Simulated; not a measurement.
# NaBi: the cost of one run

Program: an electronic-structure code. These are calculated values, not measurements.

1 further run of the same task is left out (set aside as unsound or not needed).

## Step 1: The starting structure

The structure is tetragonal, space group P4/mmm (No. 123). The conventional cell has a = 3.405 Å, b = 3.405 Å, c = 4.867 Å, α = 90.00°, β = 90.00°, γ = 90.00°. Na (site symmetry 4/mmm) has 4 Na at 3.41 Å and 8 Bi at 3.42 Å as nearest neighbours. Around Bi (site symmetry 4/mmm) lie 4 Bi at 3.41 Å and 8 Na at 3.42 Å.

Coordinates:

```
Na Bi
1.0
     3.40520    0.00000    0.00000
     0.00000    3.40520    0.00000
     0.00000    0.00000    4.86714
Na Bi
1 1
Direct
  0.50000 0.50000 0.50000
  0.00000 0.00000 0.00000
```

Cartesian axes are those of the input's lattice vectors. The structure goes back to a database entry.

## Step 2: Cell and atoms relaxed, PAW

Input file input.yaml:

```yaml
crystal:
  lattice:
    - [3.40520362, 0.0, 0.0]
    - [0.0, 3.40520362, 0.0]
    - [0.0, 0.0, 4.86713862]
  atoms:
    - { symbol: Na, position: [0.5, 0.5, 0.5] }
    - { symbol: Bi, position: [0.0, 0.0, 0.0] }
kpoints:
  mp_grid: { grid: [12, 12, 10] }
scf:
  occupations: { method: fermi_dirac, width: 0.05 }
hamiltonian:
  xc: pbesol
  pseudopotentials: { kind: paw }
relax:
  f_tol: 0.002
  max_steps: 80
  cell: {}
output:
  forces: true
  stress: true
  write_density: true
  write_potential: true
  elf: true
  volumetric_format: npy
```

Command:

```console
> dft run input.yaml --threads 1 --pin off --max-ram 2560MiB --backend cpu --events-out ev --progress --plain --runs-dir out
```

**Question.** How long does this run take on 1 thread of Arm Neoverse V2, shared host, and how much memory does it need?

About 22 s, with a peak of 0.43 GiB.
